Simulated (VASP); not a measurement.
A calculation with VASP 6.6.1 of KFeN (native input, structure from a POSCAR):

File INCAR:

```
SYSTEM = KFeN
PREC = Accurate
ENCUT = 500
EDIFF = 1E-7
ISMEAR = 0
SIGMA = 0.02
LREAL = .False.
LASPH = .True.
NELM = 120
ALGO = Normal
ISIF = 2
LWAVE = .False.
LCHARG = .False.
ISPIN = 2
MAGMOM = 3 0 0
LORBIT = 11
LMAXMIX = 4
GGA = RP
```

File KPOINTS:

```
Automatic mesh
0
Gamma
  10 10 10
  0 0 0
```

The input POSCAR:

```
KFeN
1.0
    1.5408392697      0.8896039671      5.5102646925
   -1.5408392697      0.8896039671      5.5102646925
    0.0000000000     -1.7792079342      5.5102646925
Fe K N
1 1 1
Direct
    0.5358186700      0.5358186700      0.5358186700
    0.0289740000      0.0289740000      0.0289740000
    0.2272630000      0.2272630000      0.2272630000
```

Potentials or basis: VASP PAW PBE potentials, release 64 (Fe, K_pv, N).

Run with:

```bash
$ cat potpaw_PBE.64/Fe/POTCAR potpaw_PBE.64/K_pv/POTCAR potpaw_PBE.64/N/POTCAR > POTCAR
$ mpirun -np 1 vasp_std > vasp.out
```

The cell comes from a database or a generator and needn't be the stable form of this composition.

Task: Write the same calculation in another form: ASE script, structure typed inline.

Result: As run:

run.py

```python
from ase import Atoms
from ase.calculators.vasp import Vasp
from ase.dft.bandgap import bandgap

atoms = Atoms(
    ['Fe', 'K', 'N'],
    cell=[[1.5408392697, 0.8896039671, 5.5102646925], [-1.5408392697, 0.8896039671, 5.5102646925], [0.0, -1.7792079342, 5.5102646925]],
    scaled_positions=[[0.53581867, 0.53581867, 0.53581867], [0.028974, 0.028974, 0.028974], [0.227263, 0.227263, 0.227263]],
    pbc=True,
)
atoms.set_initial_magnetic_moments([3.0, 0.0, 0.0])
calc = Vasp(
    directory='calc',
    xc='rpbe',
    pp='PBE',
    setups='minimal',
    prec='Accurate',
    encut=500,
    ediff=1e-07,
    ismear=0,
    sigma=0.02,
    lreal=False,
    lasph=True,
    nelm=150,
    algo='Normal',
    isif=2,
    lwave=False,
    lcharg=False,
    ispin=2,
    lorbit=11,
    lmaxmix=4,
    kpts=[10, 10, 10],
    gamma=True,
)
atoms.calc = calc

print('energy (eV):', atoms.get_potential_energy())
print('free energy (eV):', atoms.get_potential_energy(force_consistent=True))
print('forces (eV/A):')
print(atoms.get_forces())
print('stress (eV/A^3, Voigt):', atoms.get_stress())
print('Fermi level (eV):', calc.get_fermi_level())
print('moment (muB):', atoms.get_magnetic_moment())
print('site moments (muB):', atoms.get_magnetic_moments())
gap, top, bottom = bandgap(calc)
print('band gap (eV):', gap, 'from (spin, k, band)', top, 'to', bottom)
```

Potentials or basis: VASP PAW PBE potentials, release 64 (Fe, K_pv, N).

Launch:

```console
$ python run.py
```

Both were run:

|  | native input, structure from a POSCAR | ASE script, structure typed inline |
| --- | --- | --- |
| Pressure | 4.6 GPa | 4.6 GPa |
| Largest force | 0.179 eV/Å | 0.179 eV/Å |
| Band gap on the k mesh | 0.45 eV, indirect (least direct gap 0.88 eV) | 0.45 eV, indirect (least direct gap 0.88 eV) |
| Net moment | 0.00 μB per cell | 0.00 μB per cell |
| Valence electrons inside the program's atomic spheres | Fe 7.54; K 6.59; N 3.67 | Fe 7.54; K 6.59; N 3.67 |

Keys that steer only the numerical path or the files written may differ.

Caveat: the starting moments collapsed, and a magnetic state may lie lower; the PAW data sets were made with another functional, which shifts forces and pressure a little.

Of two timed runs behind this (RPBE single point; inputs of 3 atoms), the shorter took 5.2 min of wall time and the longer 6 min, on one MPI rank of Intel Xeon 6975P-C (Granite Rapids). The hosts were shared, so the times are rough.
